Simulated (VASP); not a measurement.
MgF2, 12 atoms in the cell. The structure is cubic, space group Pa-3 (No. 205). Conventional cell: a = 5.012 Å, b = 5.012 Å, c = 5.012 Å, α = 90.00°, β = 90.00°, γ = 90.00°. Around Mg (site symmetry -3) lie 6 F at 2.05 Å. F (site symmetry 3) has 3 Mg at 2.05 Å as nearest neighbours. The cell comes from a database or a generator and needn't be the stable form of this composition.

* Program: VASP 6.6.1
* Task: electric field gradients
* Functional: r2SCAN
* Potentials or basis: VASP PAW PBE potentials, release 64 (Mg, F)
* Cutoff: 520 eV
* k mesh: 5 × 5 × 5
* Occupations: fermi-dirac, width 0.02 eV
* Spin: no spin polarisation
* Dipole correction: no
* Further INCAR settings: ALGO = Normal; EDIFF = 1e-08; NBANDS = 44

Potentials or basis: VASP PAW PBE potentials, release 64 (Mg, F).

The run is started by

```bash
$ cat potpaw_PBE.64/Mg/POTCAR potpaw_PBE.64/F/POTCAR > POTCAR
$ cp INCAR.step1 INCAR
$ mpirun -np 1 vasp_std > vasp.out
$ cp INCAR.step2 INCAR
$ mpirun -np 1 vasp_std > vasp.out
```

Hardware: 1 thread of Intel(R) Xeon(R) Platinum 8559C (Emerald Rapids), with other jobs on the host.

**Question.** Estimate the wall time of this run.

**Answer.** Wall time 2.2 min on 1 thread of Intel(R) Xeon(R) Platinum 8559C (Emerald Rapids), with other jobs on the host, peak memory 0.26 GiB. Counts: scf iterations 12, k points 11.
